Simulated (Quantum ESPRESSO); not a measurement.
# TiSeS in Quantum ESPRESSO: settings compared

The runs below take TiSeS through work function, with LDA, PBEsol, PBE, RPBE.

Everything below comes from runs of Quantum ESPRESSO 7.5. Logs are shortened: lines on timing, memory, paths and dates and some standing lists are left out, and cuts for length are marked.

## Step 1: Starting point

The cell holds a slab with vacuum, 6 atoms: a = 3.488 Å, b = 3.488 Å, c = 24.102 Å, α = 90.00°, β = 90.00°, γ = 120.00°.

## Step 2: Work function, LDA

Input file pw.in:

```
&CONTROL
  calculation = 'scf'
  prefix = 'pwscf'
  outdir = './tmp'
  pseudo_dir = './pseudo'
  tprnfor = .true.
  disk_io = 'low'
  tefield = .true.
  dipfield = .true.
/
&SYSTEM
  ibrav = 0
  celldm(1) = 8
  nat = 6
  ntyp = 3
  ecutwfc = 70
  nbnd = 33
  input_dft = 'pz'
  occupations = 'smearing'
  smearing = 'fd'
  degauss = 0.00367493
  edir = 3
  emaxpos = 0.9792
  eopreg = 0.0415
  eamp = 0
/
&ELECTRONS
  conv_thr = 6d-09
  electron_maxstep = 150
  mixing_beta = 0.3
  mixing_mode = 'local-TF'
/
ATOMIC_SPECIES
S     32.0600 S_ONCV_PBE-1.2.upf
Ti    47.8670 Ti_ONCV_PBE-1.2.upf
Se    78.9710 Se_ONCV_PBE-1.2.upf
CELL_PARAMETERS alat
  0.8239838915047   0.0000000000000   0.0000000000000
 -0.4119919457680   0.7135909823476   0.0000000000000
  0.0000000000000   0.0000000000000   5.6933203013439
ATOMIC_POSITIONS crystal
S      0.0000000000    0.0000000000    0.3111748765
Ti     0.3333333300    0.6666666600    0.3663613923
Se     0.6666666700    0.3333333400    0.4323384535
S      0.0000000000    0.0000000000    0.5676615465
Ti     0.3333333300    0.6666666600    0.6228480622
Se     0.6666666700    0.3333333400    0.6888251235
K_POINTS automatic
9 9 1 0 0 0
```

Input file pp_density.in:

```
&INPUTPP
  prefix = 'pwscf'
  outdir = './tmp'
  filplot = 'density.dat'
  plot_num = 0
/
&PLOT
  nfile = 1
  filepp(1) = 'density.dat'
  iflag = 3
  output_format = 6
  fileout = 'density.cube'
/
```

Input file pp_potential.in:

```
&INPUTPP
  prefix = 'pwscf'
  outdir = './tmp'
  filplot = 'potential.dat'
  plot_num = 11
/
&PLOT
  nfile = 1
  filepp(1) = 'potential.dat'
  iflag = 3
  output_format = 6
  fileout = 'potential.cube'
/
```

Input file pp_elf.in:

```
&INPUTPP
  prefix = 'pwscf'
  outdir = './tmp'
  filplot = 'elf.dat'
  plot_num = 8
/
&PLOT
  nfile = 1
  filepp(1) = 'elf.dat'
  iflag = 3
  output_format = 6
  fileout = 'elf.cube'
/
```

Potentials or basis: SG15 PBE 1.2.

The run is started by

```
$ OMP_NUM_THREADS=1 mpirun -n 2 pw.x -nk 2 -in pw.in > pw.out
$ OMP_NUM_THREADS=1 mpirun -n 1 pp.x -in pp_density.in > pp_density.out
$ OMP_NUM_THREADS=1 mpirun -n 1 pp.x -in pp_potential.in > pp_potential.out
$ OMP_NUM_THREADS=1 mpirun -n 1 pp.x -in pp_elf.in > pp_elf.out
```

pw.out:

```text
This program is part of the open-source Quantum ESPRESSO suite
     for quantum simulation of materials; please cite
         "P. Giannozzi et al., J. Phys.:Condens. Matter 21 395502 (2009);
         "P. Giannozzi et al., J. Phys.:Condens. Matter 29 465901 (2017);
         "P. Giannozzi et al., J. Chem. Phys. 152 154105 (2020);
     in publications or presentations arising from this work. More details at

     Presently no symmetry can be used with electric field

     IMPORTANT: XC functional enforced from input :
     Exchange-correlation= PZ
                           (   1   1   0   0   0   0   0)
     Any further DFT definition will be discarded
     Please, verify this is what you really want

     K-points division:     npool     =       2
     Subspace diagonalization in iterative solution of the eigenvalue problem:
     a serial algorithm will be used

     G-vector sticks info
     --------------------
     sticks:   dense  smooth     PW     G-vecs:    dense   smooth      PW
     Sum         847     847    253               135933   135933   22705

     Using Slab Decomposition

     bravais-lattice index     =            0
     lattice parameter (alat)  =       8.0000  a.u.
     unit-cell volume          =    1713.9717 (a.u.)^3
     number of atoms/cell      =            6
     number of atomic types    =            3
     number of electrons       =        48.00
     number of Kohn-Sham states=           33
     kinetic-energy cutoff     =      70.0000  Ry
     charge density cutoff     =     280.0000  Ry
     scf convergence threshold =      6.0E-09
     mixing beta               =       0.3000
     number of iterations used =            8  local-TF  mixing
     Exchange-correlation= PZ
                           (   1   1   0   0   0   0   0)

     celldm(1)=   8.000000  celldm(2)=   0.000000  celldm(3)=   0.000000
     celldm(4)=   0.000000  celldm(5)=   0.000000  celldm(6)=   0.000000

     crystal axes: (cart. coord. in units of alat)
               a(1) = (   0.823984   0.000000   0.000000 )
               a(2) = (  -0.411992   0.713591   0.000000 )
               a(3) = (   0.000000   0.000000   5.693320 )

     reciprocal axes: (cart. coord. in units 2 pi/alat)
               b(1) = (  1.213616  0.700682 -0.000000 )
               b(2) = (  0.000000  1.401363  0.000000 )
               b(3) = (  0.000000 -0.000000  0.175644 )

     PseudoPot. # 1 for S  read from file:
     S_ONCV_PBE-1.2.upf
     Pseudo is Norm-conserving, Zval =  6.0
     Generated using ONCVPSP code by D. R. Hamann
     Using radial grid of  602 points,  4 beta functions with:
                l(1) =   0
                l(2) =   0
                l(3) =   1
                l(4) =   1

     PseudoPot. # 2 for Ti read from file:
     Ti_ONCV_PBE-1.2.upf
     Pseudo is Norm-conserving, Zval = 12.0
     Generated using ONCVPSP code by D. R. Hamann
     Using radial grid of  602 points,  6 beta functions with:
                l(1) =   0
                l(2) =   0
                l(3) =   1
                l(4) =   1
                l(5) =   2
                l(6) =   2

     PseudoPot. # 3 for Se read from file:
     Se_ONCV_PBE-1.2.upf
     Pseudo is Norm-conserving, Zval =  6.0
     Generated using ONCVPSP code by D. R. Hamann
     Using radial grid of  602 points,  6 beta functions with:
                l(1) =   0
                l(2) =   0
                l(3) =   1
                l(4) =   1
                l(5) =   2
                l(6) =   2

     atomic species   valence    mass     pseudopotential
     S                 6.00    32.06000     S ( 1.00)
     Ti               12.00    47.86700     Ti( 1.00)
     Se                6.00    78.97100     Se( 1.00)

     No symmetry found

   Cartesian axes

     site n.     atom                  positions (alat units)
         1        S      tau(   1) = (   0.0000000   0.0000000   1.7716182  )
         2        Ti     tau(   2) = (  -0.0000000   0.4757273   2.0858128  )
         3        Se     tau(   3) = (   0.4119919   0.2378637   2.4614413  )
         4        S      tau(   4) = (   0.0000000   0.0000000   3.2318790  )
         5        Ti     tau(   5) = (  -0.0000000   0.4757273   3.5460735  )
         6        Se     tau(   6) = (   0.4119919   0.2378637   3.9217021  )

     number of k points=    41  Fermi-Dirac smearing, width (Ry)=  0.0037
                       cart. coord. in units 2pi/alat
        k(    1) = (   0.0000000   0.0000000   0.0000000), wk =   0.0246914
        k(    2) = (   0.0000000   0.1557070   0.0000000), wk =   0.0493827
        k(    3) = (   0.0000000   0.3114140   0.0000000), wk =   0.0493827
        k(    4) = (   0.0000000   0.4671210   0.0000000), wk =   0.0493827
        k(    5) = (   0.0000000   0.6228280   0.0000000), wk =   0.0493827
        k(    6) = (   0.1348462   0.0778535   0.0000000), wk =   0.0493827
[... 33 lines left out ...]
        k(   40) = (   0.5393849   0.0000000   0.0000000), wk =   0.0493827
        k(   41) = (   0.5393849   0.1557070   0.0000000), wk =   0.0493827

     Dense  grid:   135933 G-vectors     FFT dimensions: (  36,  36, 243)

     Initial potential from superposition of free atoms

     starting charge      47.7240, renormalised to      48.0000

     negative rho (up, down):  4.211E-04 0.000E+00

     Adding external electric field

     Computed dipole along edir(3) :
        Dipole                0.0221 Ry au,          0.0561 Debye
        Dipole field          0.0002 Ry au,

        Potential amp.       -0.0141 Ry
        Total length         43.6564 bohr

     Starting wfcs are random

     Self-consistent Calculation

     iteration #  1     ecut=    70.00 Ry     beta= 0.30
     Davidson diagonalization with overlap
     ethr =  1.00E-02,  avg # of iterations = 15.1

     negative rho (up, down):  6.816E-05 0.000E+00

     Adding external electric field

     Computed dipole along edir(3) :
        Dipole                0.0209 Ry au,          0.0530 Debye
        Dipole field          0.0002 Ry au,

        Potential amp.       -0.0133 Ry
        Total length         43.6564 bohr

     total energy              =    -309.31616574 Ry
     estimated scf accuracy    <       0.82705289 Ry

     iteration #  2     ecut=    70.00 Ry     beta= 0.30
     Davidson diagonalization with overlap
     ethr =  1.72E-03,  avg # of iterations =  4.4

     negative rho (up, down):  6.060E-06 0.000E+00

     Adding external electric field

     Computed dipole along edir(3) :
        Dipole                0.0195 Ry au,          0.0495 Debye
        Dipole field          0.0001 Ry au,

        Potential amp.       -0.0125 Ry
        Total length         43.6564 bohr

     total energy              =    -309.37076086 Ry
     estimated scf accuracy    <       0.19857241 Ry

     iteration #  3     ecut=    70.00 Ry     beta= 0.30
     Davidson diagonalization with overlap
     ethr =  4.14E-04,  avg # of iterations =  4.4

     negative rho (up, down):  2.943E-08 0.000E+00

     Adding external electric field

     Computed dipole along edir(3) :
        Dipole                0.0187 Ry au,          0.0476 Debye
        Dipole field          0.0001 Ry au,
[... 251 lines left out ...]
     iteration # 19     ecut=    70.00 Ry     beta= 0.30
     Davidson diagonalization with overlap
     ethr =  7.90E-11,  avg # of iterations =  1.8

     negative rho (up, down):  1.055E-06 0.000E+00

     Adding external electric field

     Computed dipole along edir(3) :
        Dipole                0.0104 Ry au,          0.0264 Debye
        Dipole field          0.0001 Ry au,

        Potential amp.       -0.0067 Ry
        Total length         43.6564 bohr

     total energy              =    -309.40519845 Ry
     estimated scf accuracy    <       0.00000002 Ry

     iteration # 20     ecut=    70.00 Ry     beta= 0.30
     Davidson diagonalization with overlap
     ethr =  3.61E-11,  avg # of iterations =  2.2

     Adding external electric field

     Computed dipole along edir(3) :
        Dipole                0.0104 Ry au,          0.0264 Debye
        Dipole field          0.0001 Ry au,

        Potential amp.       -0.0067 Ry
        Total length         43.6564 bohr

     End of self-consistent calculation

          k = 0.0000 0.0000 0.0000 ( 16975 PWs)   bands (ev):

   -56.6827 -56.6731 -32.8455 -32.8327 -32.8207 -32.8207 -32.8139 -32.8139
   -12.8673 -12.7660 -11.7391 -11.5868  -4.0998  -3.5604  -1.9054  -1.9054
    -1.8910  -1.8910  -1.0275  -0.1060   1.1641   1.1641   1.2094   1.2094
     1.2629   1.2629   1.2675   1.2675   1.8189   2.0683   4.5175   4.5181
     4.6036

          k = 0.0000 0.1557 0.0000 ( 16933 PWs)   bands (ev):

   -56.6816 -56.6720 -32.8430 -32.8335 -32.8303 -32.8266 -32.8236 -32.8168
   -12.7291 -12.6292 -11.6844 -11.5406  -3.9385  -3.4154  -2.3780  -2.2438
    -1.8674  -1.8492  -0.6387  -0.0774   0.0036   0.1506   0.4864   0.5287
     1.4335   1.4502   1.8902   1.9082   2.1205   2.3975   3.9811   4.0177
     4.3815

          k = 0.0000 0.3114 0.0000 ( 16927 PWs)   bands (ev):

   -56.6788 -56.6693 -32.8662 -32.8594 -32.8362 -32.8310 -32.8242 -32.8234
   -12.3491 -12.2547 -11.5402 -11.4212  -3.5305  -3.1133  -2.9830  -2.7793
    -1.8053  -1.7783  -1.6585  -1.5521  -0.3268  -0.0673  -0.0164   0.0852
     1.2276   1.2770   2.2596   2.2920   2.3247   2.5707   3.5515   3.8333
     4.2404

          k = 0.0000 0.4671 0.0000 ( 16953 PWs)   bands (ev):

   -56.6757 -56.6661 -32.9029 -32.8961 -32.8394 -32.8326 -32.8287 -32.8159
   -11.8450 -11.7651 -11.3619 -11.2809  -3.7298  -3.6014  -3.1296  -2.9389
    -2.5612  -2.1376  -1.8207  -1.7851  -0.7631  -0.4210  -0.3313  -0.2702
     0.9814   1.0803   2.3007   2.3274   2.4712   2.6273   3.9316   4.2939
     4.3208

          k = 0.0000 0.6228 0.0000 ( 16968 PWs)   bands (ev):

   -56.6736 -56.6641 -32.9267 -32.9199 -32.8449 -32.8380 -32.8238 -32.8110
   -11.4560 -11.4027 -11.2232 -11.1836  -4.3604  -4.3164  -3.4038  -3.1730
    -2.1260  -1.9267  -1.8867  -1.8456  -1.2339  -0.8184  -0.3864  -0.3107
     0.8668   0.9694   2.2587   2.2655   2.5677   2.6071   4.3756   4.4413
     4.5244

          k = 0.1348 0.0779 0.0000 ( 16933 PWs)   bands (ev):

   -56.6816 -56.6720 -32.8430 -32.8335 -32.8303 -32.8266 -32.8236 -32.8168
   -12.7291 -12.6292 -11.6844 -11.5406  -3.9385  -3.4154  -2.3780  -2.2438
    -1.8674  -1.8492  -0.6387  -0.0774   0.0036   0.1506   0.4864   0.5287
     1.4335   1.4502   1.8902   1.9082   2.1205   2.3975   3.9811   4.0177
     4.3819
[... 251 lines left out ...]
   -56.6736 -56.6641 -32.9267 -32.9199 -32.8449 -32.8380 -32.8238 -32.8110
   -11.4560 -11.4027 -11.2232 -11.1836  -4.3604  -4.3164  -3.4038  -3.1730
    -2.1260  -1.9267  -1.8867  -1.8456  -1.2339  -0.8184  -0.3864  -0.3107
     0.8668   0.9694   2.2587   2.2655   2.5677   2.6071   4.3756   4.4413
     4.5244

          k = 0.5394-0.1557 0.0000 ( 16952 PWs)   bands (ev):

   -56.6741 -56.6645 -32.9148 -32.9080 -32.8500 -32.8432 -32.8249 -32.8121
   -11.5592 -11.4942 -11.2610 -11.2077  -3.9713  -3.9024  -3.3250  -3.1181
    -2.2886  -2.0110  -1.9878  -1.9055  -1.0797  -0.9319  -0.8751  -0.6933
     1.2863   1.4066   2.2421   2.2972   2.5061   2.5714   3.8493   3.9836
     4.4645

          k = 0.5394 0.0000 0.0000 ( 16935 PWs)   bands (ev):

   -56.6743 -56.6647 -32.9046 -32.8978 -32.8576 -32.8508 -32.8254 -32.8126
   -11.6027 -11.5331 -11.2756 -11.2167  -3.5830  -3.4586  -3.3082  -3.1526
    -2.3394  -2.1886  -2.1329  -1.9511  -1.4578  -1.4261  -0.7159  -0.6713
     1.6409   1.6796   2.1458   2.3346   2.4768   2.4828   3.4994   3.6305
     4.4354

          k = 0.5394 0.1557 0.0000 ( 16952 PWs)   bands (ev):

   -56.6741 -56.6645 -32.9148 -32.9080 -32.8500 -32.8432 -32.8249 -32.8121
   -11.5592 -11.4942 -11.2610 -11.2077  -3.9713  -3.9024  -3.3250  -3.1181
    -2.2886  -2.0110  -1.9878  -1.9055  -1.0797  -0.9319  -0.8751  -0.6933
     1.2863   1.4066   2.2421   2.2972   2.5061   2.5714   3.8493   3.9836
     4.4668

     the Fermi energy is     0.8606 ev

!    total energy              =    -309.40519846 Ry
     estimated scf accuracy    <          7.5E-10 Ry
     smearing contrib. (-TS)   =      -0.00076914 Ry
     internal energy E=F+TS    =    -309.40442932 Ry

     The total energy is F=E-TS. E is the sum of the following terms:
     one-electron contribution =   -1787.83753963 Ry
     hartree contribution      =     895.45031337 Ry
     xc contribution           =     -45.07017644 Ry
     ewald contribution        =     628.05297257 Ry
     electric field correction =       0.00000079 Ry

     convergence has been achieved in  20 iterations

     Forces acting on atoms (cartesian axes, Ry/au):

     atom    1 type  1   force =    -0.00000014    0.00000002    0.01190508
     atom    2 type  2   force =    -0.00000001   -0.00000017   -0.00883341
     atom    3 type  3   force =    -0.00000002    0.00000004    0.00202529
     atom    4 type  1   force =     0.00000040    0.00000028    0.00703856
     atom    5 type  2   force =    -0.00000006   -0.00000024   -0.01041522
     atom    6 type  3   force =    -0.00000016    0.00000007   -0.00172030

     Total force =     0.019617     Total SCF correction =     0.000070

=------------------------------------------------------------------------------=
   JOB DONE.
=------------------------------------------------------------------------------=
```

It took 6.8 min on 2 MPI ranks of Arm Neoverse V2, shared host; peak memory 0.78 GiB.

Results:

```yaml
Free_energy: -4209.6722 eV
Largest_force: 0.306 eV/Å
Band_gap_on_the_k_mesh: none (metal or under the smearing width)
Dipole_across_the_slab: 0.03 D
Work_function_of_the_upper_face: 5.61 eV
Work_function_of_the_lower_face: 5.71 eV
```

Forces in eV/Å, atoms in the order of the input:
```
S    0.000  0.000  0.306
Ti   0.000  0.000 -0.227
Se   0.000  0.000  0.052
S    0.000  0.000  0.181
Ti   0.000  0.000 -0.268
Se   0.000  0.000 -0.044
```

Caveat: the potentials were made for another functional, which shifts forces and pressure.

(Part 1 of 3 ends here.)
